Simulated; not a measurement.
This script for cell relaxations under several functionals of Cu2Se, space group F-43m with the program's Python interface holds a mistake.

Input file `POSCAR`:
```text
Cu2Se
1.0
   0.00000000    2.92000000    2.92000000
   2.92000000    0.00000000    2.92000000
   2.92000000    2.92000000    0.00000000
Cu Se
2 1
Direct
   0.25000000    0.25000000    0.25000000
   0.50000000    0.50000000    0.50000000
   0.00000000    0.00000000    0.00000000
```

`lattice.py`
```python
import warnings

import dft
from ase.io import read
import numpy as np

def edges_and_angles(cell):
    cell = np.asarray(cell)
    a, b, c = np.linalg.norm(cell, axis=1)
    cosines = cell[1] @ cell[2] / (b * c), cell[0] @ cell[2] / (a * c), cell[0] @ cell[1] / (a * b)
    return (a, b, c, *np.degrees(np.arccos(cosines)))

warnings.simplefilter("ignore", dft.DeckWarning)

atoms = read("POSCAR", format="vasp")
xtal = dft.Crystal.from_ase(atoms)

model = xtal.calculation().occupations(dft.OccupationsMethod.FIXED).kpoints(6, 6, 6).relax(cell=True)

levels = [("pbesol", "none"), ("pbesol", "d3bj"), ("blyp", "d3bj")]
print("level            a       b       c    alpha   beta  gamma  V/atom  steps")
for name, dispersion in levels:
    seen = []
    run = model.functional(name, dispersion=dispersion).session().plan()
    res = run.execute(on_event=lambda e: seen.append(e) if e["event"] == "relax_step" else None)
    cell = res.lattice.cell_ang
    label = name if dispersion == "none" else f"{name}+{dispersion}"
    print("{:13s} {:7.4f} {:7.4f} {:7.4f} {:6.2f} {:6.2f} {:6.2f}".format(label, *edges_and_angles(cell)), f"{abs(np.linalg.det(cell)) / len(res.lattice.sites):7.3f} {len(seen):5d}")
```

```console
$ python lattice.py
level            a       b       c    alpha   beta  gamma  V/atom  steps
RunWarning: iter 1: σ=0 fill of 27 bands saw a band overlap (occupied 12.0753 eV > unoccupied 11.9611 eV) — on an unconverged iterate often a transient of an unconverged empty band; one that stands [...]
RunWarning: a fill by count may have filled part of one level: at k-index 0 the highest filled band, 13.277440 eV, and the lowest empty band, 13.277440 eV, stand 3.553e-15 eV apart, within the [...]
RunWarning: the bands overlap at the fill by count (27 filled at each k-point of a channel): the highest filled level, 13.449696 eV at k-index 8, stands 0.1723 eV over the lowest empty one, 13.277440 [...]
pbesol         4.0259  4.0259  4.0259  60.00  60.00  60.00  15.380     5
pbesol+d3bj    3.9702  3.9702  3.9702  60.00  60.00  60.00  14.750     5
blyp+d3bj      4.0360  4.0360  4.0360  60.00  60.00  60.00  15.496     5
```
(Warnings from the package without file and line, shortened, repeats left out.)

The script ran to its end, but the result can't be trusted. Why?

The fault: fixed occupations, though the bands overlap at this level of theory. The change:

```diff
--- before
+++ after
@@ -17,3 +17,3 @@
 
-model = xtal.calculation().occupations(dft.OccupationsMethod.FIXED).kpoints(6, 6, 6).relax(cell=True)
+model = xtal.calculation().occupations("fermi_dirac", width=0.05).kpoints(6, 6, 6).relax(cell=True)
```

The mended script runs so:

```console
$ python lattice.py
level            a       b       c    alpha   beta  gamma  V/atom  steps
pbesol         4.0256  4.0256  4.0256  60.00  60.00  60.00  15.376     5
pbesol+d3bj    3.9699  3.9699  3.9699  60.00  60.00  60.00  14.747     5
blyp+d3bj      4.0358  4.0358  4.0358  60.00  60.00  60.00  15.493     5
```

Forces vanish by symmetry, so the ions can't move, and the end may be a saddle. BLYP and dispersion corrections can be off by several per cent in the lattices of metals, and by several GPa in the pressure at a fixed cell. The mesh is modest for a metal, so energies can be off by several to tens of meV an atom and pressures by half a GPa or more; differences at equal mesh fare better. Edges and angles are those of the cell as typed, here a primitive one, not of the conventional cell. The structure is a deposited one; some such entries were measured under pressure or heat, so a shift against it needn't be the functional's error alone. Wall time of the script: 29 s on 1 thread of Arm Neoverse V2 (shared host), peak memory 0.48 GiB.
